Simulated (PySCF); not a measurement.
The system is BP.

```
CELL_PARAMETERS angstrom
3.18832 0.00000 0.00000
-1.59416 2.76116 0.00000
0.00000 0.00000 5.29007
ATOMIC_POSITIONS crystal
P 0.33333 0.66667 0.37459
P 0.66667 0.33333 0.87459
B 0.33333 0.66667 0.00041
B 0.66667 0.33333 0.50041
```

Measurements of this composition are mostly on another form, of space group No. 216.

Base run:

```yaml
Program: PySCF 2.14.0
Functional: PBEsol
Potentials_or_basis: DZVP-MOLOPT-SR/GTH-PBE (potentials made for PBE)
k_mesh: 10 × 10 × 5
Occupations: fermi-dirac, width 0.05 eV
Spin: no spin polarisation
```

Its results: band gap on the k mesh 1.05 eV, indirect (least direct gap 2.71 eV).

**Question.** The run is repeated on the same cell with these changes: functional from PBEsol to PBE. What comes out?

**Answer.** Band gap on the k mesh 1.24 eV, indirect (least direct gap 2.78 eV).

Caveats: an odd mesh through Γ misses points on the zone boundary, where band edges often lie; the basis of atomic orbitals isn't converged, which shifts pressures, moduli and gaps.

Timing: of two timed runs behind this (inputs of 4 atoms), the shorter needed 5 min of wall time and the longer 12 min, on 4 threads of Intel Xeon Platinum 8259CL (Skylake/Cascade Lake) or Intel Xeon at 2.7 GHz. The hosts were shared with other jobs.
